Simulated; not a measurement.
Runs of the program on TiPd. Symmetry: P4/mmm, No. 123, tetragonal system. The conventional cell has a = 2.815 Å, b = 2.815 Å, c = 3.866 Å, α = 90.00°, β = 90.00°, γ = 90.00°. Pd (site symmetry 4/mmm) has 8 Ti at 2.77 Å and 4 Pd at 2.81 Å as nearest neighbours. Around Ti (site symmetry 4/mmm) lie 8 Pd at 2.77 Å and 4 Ti at 2.81 Å. The cell comes from a database or a generator and needn't be the stable form of this composition.

```tsv
task	level	spin	k mesh	cutoff (eV)	points for each segment of the path	atoms under strain	q mesh	gap on the mesh (eV)	pressure (GPa)	V0 of scaled cells (Å³/atom)	B0 (GPa)
band structure	PBEsol	SOC, no magnetisation	9 × 9 × 7	420	14	-	-	none	-4.0	-	-
equation of state	LDA	off	9 × 9 × 7	420	-	-	-	-	-	(b)	191
equation of state	r2SCAN	off	9 × 9 × 7	500	-	-	-	-	-	(a)	169
elastic constants	PBEsol	off	8 × 8 × 6	420	-	clamped	-	none	-3.9	-	-
phonons	PBEsol	off	8 × 8 × 6	420	8	-	2 × 2 × 2	none	-	-	-
```

Alike in all rows: potentials or basis built-in PAW; cell as given; smearing fermi-dirac 0.05 eV.

Question: Fill in the values left out.

Answer: (a) 15.30; (b) 14.51.

Caveats: the PAW data sets come from PBE, with cores solved anew for the run's functional, which leaves a small shift of forces and pressure (some runs); the cell was scaled at fixed shape and fractional positions, which overstates the stiffness of a crystal with free parameters, most of all of layers and chains (some runs); the PAW data sets were made with another functional, which shifts forces and pressure a little (some runs); the cell is more than 3 GPa from zero pressure, which shifts response properties (some runs); elastic constants of metals need much finer meshes, so these are rough (some runs); some levels weren't fully converged (some runs).

A k mesh can miss the band edges, and rows without SOC leave out spin-orbit coupling on Pd.

A gap of «none» marks a metal or a gap under the smearing width.

Wall-clock times: PBEsol elastic-constant run (2 atoms), 6.6 s on 2 threads; PBEsol band structure with spin-orbit coupling (2 atoms), 7.5 s on 2 threads; r2SCAN equation of state (2 atoms), 10 s on 2 threads; LDA equation of state (2 atoms), 15 s on one thread; PBEsol phonon run, 37 s on 2 threads. They ran on Intel Xeon 6975P-C (Granite Rapids) or Intel Xeon at 2.3 GHz. This isn't a like-for-like benchmark. The hosts were shared, so the times are rough. The program was a development build.
